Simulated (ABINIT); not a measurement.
# Te2Pd (Merenskyite): single point with PBE

Crystal: Te2Pd (Merenskyite).

```
Te Pd
1.0
     4.03650    0.00000    0.00000
    -2.01825    3.49571    0.00000
     0.00000    0.00000    5.12620
Te Pd
2 1
Direct
  0.66667 0.33333 0.75000
  0.33333 0.66667 0.25000
  0.00000 0.00000 0.00000
```

```yaml
Program: ABINIT 10.8.3 (patched build)
Task: single point
Functional: PBE
Potentials_or_basis: JTH PAW PBE v2.0
Cutoff: 599 eV
k_mesh: 8 × 8 × 5
Occupations: fermi-dirac, width 0.05 eV
Spin: no spin polarisation
Fine-grid_cutoff: 1197.3 eV
```

* Pressure: 7.8 GPa
* Largest force: 1.080 eV/Å
* Band gap on the k mesh: none (metal or under the smearing width)
* Valence electrons inside the program's atomic spheres: Te 3.09; Pd 17.06

Forces on the atoms (eV/Å):
```
Te   0.000  0.000 -1.080
Te   0.000  0.000  1.080
Pd   0.000  0.000  0.000
```

Stress tensor (GPa, compression positive):
```
8.37 0.00 0.00
0.00 8.37 0.00
0.00 0.00 6.53
```

Levels at points of the mesh, in eV from the Fermi level:
```
           k point  band 11  band 12  band 13  band 14  band 15  band 16  band 17  band 18  band 19
(0.00, 0.00, 0.00)    -3.68    -2.41    -0.25    -0.25     0.81     0.81     1.72     2.99     5.25
(0.50, 0.00, 0.00)    -3.48    -3.38    -3.27    -3.01    -2.52     0.12     2.35     3.73     5.93
```

Run time: 120 s on 1 thread of Arm Neoverse V2 (shared host), peak memory 0.19 GiB.

Caveat: the cell's inner coordinates are idealised or old, which leaves forces on the atoms. The run has no spin-orbit coupling, so splittings on Te are missing.
